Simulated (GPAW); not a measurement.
# Sb (P-1) in GPAW: relaxation of cell and atoms with revPBE

Aim: the relaxation of cell and atoms of Sb with revPBE.

Everything below comes from runs of GPAW 26.7.0. Logs are shortened: lines on timing, memory, paths and dates and some standing lists are left out, and cuts for length are marked. The log counts tension as positive stress, the text compression.

## 1. The cell of the first run

The typed cell holds 1 atom: a = 3.459 Å, b = 3.554 Å, c = 3.342 Å, α = 58.62°, β = 55.56°, γ = 54.87°.

This isn't the form of Sb at room conditions, which is rhombohedral.

## 2. Relaxation of cell and atoms, revPBE, target pressure -2 GPa, at which the enthalpy is minimised (cell sheared at random, sigma 0.03, atoms nudged by 0.01 Å)

Input file run.py:

```python
from ase.filters import FrechetCellFilter
from ase.io import read, write
from ase.optimize import LBFGS
from ase.units import GPa
from gpaw import GPAW, PW

atoms = read('POSCAR')

calc = GPAW(mode=PW(600),
            xc='revPBE',
            kpts={'size': (9, 8, 9), 'gamma': True},
            occupations={'name': 'fermi-dirac', 'width': 0.15},
            nbands=15,
            convergence={'density': 1e-05, 'energy': 1e-05},
            maxiter=100,
            txt='gpaw.txt')
atoms.calc = calc
opt = LBFGS(FrechetCellFilter(atoms, scalar_pressure=-2 * GPa), trajectory='relax.traj', logfile='-')
done = opt.run(fmax=0.01, steps=100)
calc.write('gs.gpw')
write('result.traj', atoms)
print('Converged:', done)
print('Cell:', atoms.cell.cellpar().round(4))
print('Volume:', round(atoms.get_volume(), 4))
print(atoms.get_scaled_positions().round(5))
```

Input file POSCAR:

```
Sb
1.0
    0.1733647600      2.3885337500      2.4958692300
    2.4173055400      0.0646925500      2.6045414300
    2.3204533900      2.4003538000      0.1615447000
Sb
1
Direct
    0.0000000000      0.0000000000      0.0000000000
```

Potentials or basis: the program's PAW data sets (release 1.2.1) made for this functional, pw.

Run with:

```
$ OMP_NUM_THREADS=1 python run.py
```

gpaw.txt:

```text
__  _  _
 | _ |_)|_||  |
 |__||  | ||/\| - 26.7.0

Input parameters:
  mode=PW(ecut=600.0),
  convergence={'density': 1e-05, 'energy': 1e-05},
  kpts=MonkhorstPack(size=(9, 8, 9), gamma=True),
  maxiter=100,
  nbands=15,
  occupations=Occupations(name='fermi-dirac', width=0.15),
  xc=XC(name='revPBE')

Diagonalizing LCAO Hamiltonian
Converting LCAO to pw mode

       Sb

Atoms  # Å, Bohr magnetons
|   | symbol |        x |        y |        z |    initial magnetic moments |
|---|--------|----------|----------|----------|-----------------------------|
| 0 |     Sb | 0.000000 | 0.000000 | 0.000000 | ( 0.0000,  0.0000,  0.0000) |

Unit cell  # Å
| periodic |        x |        y |        z |  lengths |    angles |
|----------|----------|----------|----------|----------|-----------|
|      yes | 0.173365 | 2.388534 | 2.495869 | 3.458976 | 58.622520 |
|      yes | 2.417306 | 0.064693 | 2.604541 | 3.554038 | 55.558726 |
|      yes | 2.320453 | 2.400354 | 0.161545 | 3.342499 | 54.868886 |
[... 933 lines left out ...]
Atoms  # Å, Bohr magnetons
|   | symbol |        x |        y |        z |    initial magnetic moments |
|---|--------|----------|----------|----------|-----------------------------|
| 0 |     Sb | 0.000000 | 0.000000 | 0.000000 | ( 0.0000,  0.0000,  0.0000) |

Unit cell  # Å
| periodic |        x |         y |        z |  lengths |    angles |
|----------|----------|-----------|----------|----------|-----------|
|      yes | 0.179762 |  2.334315 | 2.909215 | 3.734284 | 58.284837 |
|      yes | 2.674799 | -0.052162 | 3.133841 | 4.120465 | 57.844830 |
|      yes | 2.360978 |  2.250105 | 0.285247 | 3.273920 | 51.986257 |

Number of symmetries: 2
Symmetry operations  # r_c * U_cc + t_c -> r_c
|   | kind |            matrix            |
|---|------|------------------------------|
| 0 |  E   |  1, 0, 0,  0, 1, 0,  0, 0, 1 |
| 1 |  i   | -1, 0, 0,  0,-1, 0,  0, 0,-1 |
[... 172 lines left out ...]
Atoms  # Å, Bohr magnetons
|   | symbol |        x |        y |        z |    initial magnetic moments |
|---|--------|----------|----------|----------|-----------------------------|
| 0 |     Sb | 0.000000 | 0.000000 | 0.000000 | ( 0.0000,  0.0000,  0.0000) |

Unit cell  # Å
| periodic |        x |         y |        z |  lengths |    angles |
|----------|----------|-----------|----------|----------|-----------|
|      yes | 0.183102 |  2.340614 | 2.861432 | 3.701323 | 58.236349 |
|      yes | 2.640470 | -0.031569 | 3.069025 | 4.048702 | 57.491826 |
|      yes | 2.355688 |  2.267761 | 0.275401 | 3.281440 | 52.167882 |

Number of symmetries: 2
Symmetry operations  # r_c * U_cc + t_c -> r_c
|   | kind |            matrix            |
|---|------|------------------------------|
| 0 |  E   |  1, 0, 0,  0, 1, 0,  0, 0, 1 |
| 1 |  i   | -1, 0, 0,  0,-1, 0,  0, 0,-1 |
[... 171 lines left out ...]
Atoms  # Å, Bohr magnetons
|   | symbol |        x |        y |        z |    initial magnetic moments |
|---|--------|----------|----------|----------|-----------------------------|
| 0 |     Sb | 0.000000 | 0.000000 | 0.000000 | ( 0.0000,  0.0000,  0.0000) |

Unit cell  # Å
| periodic |        x |         y |        z |  lengths |    angles |
|----------|----------|-----------|----------|----------|-----------|
|      yes | 0.215044 |  2.286592 | 2.902920 | 3.701580 | 57.199767 |
|      yes | 2.631512 | -0.015189 | 3.121616 | 4.082839 | 56.933828 |
|      yes | 2.317144 |  2.196200 | 0.331490 | 3.209725 | 50.598492 |

Number of symmetries: 2
Symmetry operations  # r_c * U_cc + t_c -> r_c
|   | kind |            matrix            |
|---|------|------------------------------|
| 0 |  E   |  1, 0, 0,  0, 1, 0,  0, 0, 1 |
| 1 |  i   | -1, 0, 0,  0,-1, 0,  0, 0,-1 |
[... 172 lines left out ...]
Atoms  # Å, Bohr magnetons
|   | symbol |        x |        y |        z |    initial magnetic moments |
|---|--------|----------|----------|----------|-----------------------------|
| 0 |     Sb | 0.000000 | 0.000000 | 0.000000 | ( 0.0000,  0.0000,  0.0000) |

Unit cell  # Å
| periodic |        x |         y |        z |  lengths |    angles |
|----------|----------|-----------|----------|----------|-----------|
|      yes | 0.293319 |  2.178374 | 3.134595 | 3.828450 | 54.468380 |
|      yes | 2.702349 | -0.008925 | 3.413152 | 4.353432 | 55.757918 |
|      yes | 2.260248 |  2.024209 | 0.494506 | 3.074196 | 46.503225 |

Number of symmetries: 2
Symmetry operations  # r_c * U_cc + t_c -> r_c
|   | kind |            matrix            |
|---|------|------------------------------|
| 0 |  E   |  1, 0, 0,  0, 1, 0,  0, 0, 1 |
| 1 |  i   | -1, 0, 0,  0,-1, 0,  0, 0,-1 |
[... 709 lines left out ...]
|          3 |       -22.678 |     2.000 |
|          4 |       -22.671 |     2.000 |
|          5 |        -5.564 |     2.000 |
|          6 |         9.221 |     0.000 |
|          7 |         9.768 |     0.000 |
|          8 |        11.181 |     0.000 |
|          9 |        13.389 |     0.000 |
|         10 |        14.510 |     0.000 |
|         11 |        15.433 |     0.000 |
|         12 |        19.307 |     0.000 |
|         13 |        21.063 |     0.000 |
|         14 |        22.738 |     0.000 |

No gap
No difference between direct/indirect transitions

Stress tensor  # eV/Ang^3
|         x |        y |         z |
|-----------|----------|-----------|
|  0.030299 | 0.002526 | -0.001715 |
|  0.002526 | 0.002594 |  0.008374 |
| -0.001715 | 0.008374 |  0.004437 |

Forces  # eV/Ang
|       x |       y |       z |
|---------|---------|---------|
| 0.00000 | 0.00000 | 0.00000 |  # Sb   0

Interpolating wave functions to new cell
[... 160 lines left out ...]
|          3 |       -22.870 |     2.000 |
|          4 |       -22.865 |     2.000 |
|          5 |        -5.653 |     2.000 |
|          6 |         8.937 |     0.000 |
|          7 |         9.481 |     0.000 |
|          8 |        10.818 |     0.000 |
|          9 |        13.158 |     0.000 |
|         10 |        14.126 |     0.000 |
|         11 |        15.044 |     0.000 |
|         12 |        19.432 |     0.000 |
|         13 |        21.212 |     0.000 |
|         14 |        22.262 |     0.000 |

No gap
No difference between direct/indirect transitions

Stress tensor  # eV/Ang^3
|         x |        y |         z |
|-----------|----------|-----------|
|  0.034975 | 0.001890 | -0.002133 |
|  0.001890 | 0.006559 |  0.010907 |
| -0.002133 | 0.010907 |  0.008313 |

Forces  # eV/Ang
|       x |       y |       z |
|---------|---------|---------|
| 0.00000 | 0.00000 | 0.00000 |  # Sb   0

Interpolating wave functions to new cell
[... 161 lines left out ...]
|          3 |       -24.265 |     2.000 |
|          4 |       -24.261 |     2.000 |
|          5 |        -6.268 |     2.000 |
|          6 |         6.997 |     0.000 |
|          7 |         7.910 |     0.000 |
|          8 |         8.157 |     0.000 |
|          9 |        11.669 |     0.000 |
|         10 |        12.019 |     0.000 |
|         11 |        12.363 |     0.000 |
|         12 |        17.832 |     0.000 |
|         13 |        19.129 |     0.000 |
|         14 |        20.768 |     0.000 |

No gap
No difference between direct/indirect transitions

Stress tensor  # eV/Ang^3
|         x |         y |        z |
|-----------|-----------|----------|
|  0.040129 | -0.001024 | 0.008390 |
| -0.001024 |  0.029248 | 0.009472 |
|  0.008390 |  0.009472 | 0.049259 |

Forces  # eV/Ang
|       x |       y |       z |
|---------|---------|---------|
| 0.00000 | 0.00000 | 0.00000 |  # Sb   0

Interpolating wave functions to new cell
[... 1105 lines left out ...]
|          3 |       -22.892 |     2.000 |
|          4 |       -22.892 |     2.000 |
|          5 |        -5.767 |     2.000 |
|          6 |         9.179 |     0.000 |
|          7 |         9.248 |     0.000 |
|          8 |         9.362 |     0.000 |
|          9 |        13.124 |     0.000 |
|         10 |        13.193 |     0.000 |
|         11 |        14.125 |     0.000 |
|         12 |        24.984 |     0.000 |
|         13 |        25.108 |     0.000 |
|         14 |        25.712 |     0.000 |

No gap
No difference between direct/indirect transitions

Stress tensor  # eV/Ang^3
|         x |         y |        z |
|-----------|-----------|----------|
|  0.012984 | -0.002362 | 0.000906 |
| -0.002362 |  0.013759 | 0.000684 |
|  0.000906 |  0.000684 | 0.010173 |

Forces  # eV/Ang
|       x |       y |       z |
|---------|---------|---------|
| 0.00000 | 0.00000 | 0.00000 |  # Sb   0

Interpolating wave functions to new cell
[... 159 lines left out ...]
|          3 |       -22.878 |     2.000 |
|          4 |       -22.878 |     2.000 |
|          5 |        -5.762 |     2.000 |
|          6 |         9.196 |     0.000 |
|          7 |         9.250 |     0.000 |
|          8 |         9.394 |     0.000 |
|          9 |        13.129 |     0.000 |
|         10 |        13.213 |     0.000 |
|         11 |        14.150 |     0.000 |
|         12 |        25.117 |     0.000 |
|         13 |        25.253 |     0.000 |
|         14 |        25.368 |     0.000 |

No gap
No difference between direct/indirect transitions

Stress tensor  # eV/Ang^3
|         x |         y |        z |
|-----------|-----------|----------|
|  0.012339 | -0.001046 | 0.000924 |
| -0.001046 |  0.012452 | 0.000009 |
|  0.000924 |  0.000009 | 0.010985 |

Forces  # eV/Ang
|       x |       y |       z |
|---------|---------|---------|
| 0.00000 | 0.00000 | 0.00000 |  # Sb   0

Interpolating wave functions to new cell
[... 346 lines left out ...]
|          3 |       -22.895 |     2.000 |
|          4 |       -22.895 |     2.000 |
|          5 |        -5.769 |     2.000 |
|          6 |         9.169 |     0.000 |
|          7 |         9.178 |     0.000 |
|          8 |         9.427 |     0.000 |
|          9 |        13.090 |     0.000 |
|         10 |        13.202 |     0.000 |
|         11 |        14.133 |     0.000 |
|         12 |        25.139 |     0.000 |
|         13 |        25.178 |     0.000 |
|         14 |        25.353 |     0.000 |

No gap
No difference between direct/indirect transitions

Stress tensor  # eV/Ang^3
|        x |         y |         z |
|----------|-----------|-----------|
| 0.012253 |  0.000020 |  0.000141 |
| 0.000020 |  0.012291 | -0.000068 |
| 0.000141 | -0.000068 |  0.012425 |

Forces  # eV/Ang
|       x |       y |       z |
|---------|---------|---------|
| 0.00000 | 0.00000 | 0.00000 |  # Sb   0

# Writing to gs.gpw (mode='')
```

Run time: 25 min. Hardware: 1 thread of Intel Xeon Platinum 8488C (Sapphire Rapids), shared host; peak memory 0.52 GiB.

What came out:

- Free energy: -4.0667 eV
- Relaxed volume: 31.69 Å³/atom
- Relaxed cell: a = 4.494 Å, b = 5.472 Å, c = 3.174 Å, α = 54.63°, β = 44.94°, γ = 35.08°
- Space group after relaxing (to 0.05 Å): Pm-3m (No. 221)
- Energy change on relaxing (the enthalpy is what falls): -303.3 meV/atom
- Ionic steps: 23
- Pressure after relaxing: -2.0 GPa
- Band gap on the k mesh: none (metal or under the smearing width)

The path:
| step | energy change (eV) | largest force (eV/Å) | pressure (GPa) | volume (Å³) |
| --- | --- | --- | --- | --- |
| 1 | 0.0000 | 0.0000 | 3.66 | 26.53 |
| 2 | -0.0163 | 0.0000 | 1.03 | 27.62 |
| 3 | -0.0139 | 0.0000 | -1.76 | 29.11 |
| 4 | -0.0120 | 0.0000 | -2.20 | 29.40 |
| 5 | -0.0096 | 0.0000 | -3.06 | 30.06 |
| 6 | 0.0045 | 0.0000 | -4.83 | 32.09 |
| 7 | -0.0155 | 0.0000 | -4.15 | 31.29 |
| 8 | -0.0560 | 0.0000 | -2.25 | 29.95 |
| 9 | -0.0976 | 0.0000 | 0.09 | 29.08 |
| 10 | -0.1096 | 0.0000 | 1.60 | 28.88 |
| 11 | -0.1347 | 0.0000 | 0.24 | 29.46 |
| 12 | -0.1667 | 0.0000 | -1.99 | 30.94 |
| 13 | -0.1716 | 0.0000 | -2.66 | 31.49 |
| 14 | -0.0859 | 0.0000 | -6.34 | 36.13 |
| 15 | -0.2108 | 0.0000 | -4.48 | 33.66 |
| 16 | -0.2341 | 0.0000 | -4.09 | 33.31 |
| 17 | -0.2965 | 0.0000 | -1.87 | 31.55 |
| 18 | -0.2981 | 0.0000 | -1.93 | 31.60 |
| 19 | -0.3019 | 0.0000 | -1.97 | 31.66 |
| 20 | -0.3029 | 0.0000 | -1.97 | 31.68 |
| 21 | -0.3037 | 0.0000 | -1.91 | 31.64 |
| 22 | -0.3033 | 0.0000 | -1.97 | 31.68 |
| 23 | -0.3033 | 0.0000 | -1.97 | 31.69 |

Final structure:
```xyz
1
Lattice="0.8166 2.2360 3.8114 2.8996 0.0302 4.6400 2.0346 2.2719 0.8805" Properties=species:S:1:pos:R:3 pbc="T T T"
Sb    0.0000    0.0000    0.0000
```

Caveat: the real-space grid changes only in steps as the cell moves; the volume moved by over 15 % at a fixed basis, so the end points are rough; the program warned that so skewed a cell can give wrong results. The run has no spin-orbit coupling, so splittings on Sb are missing.
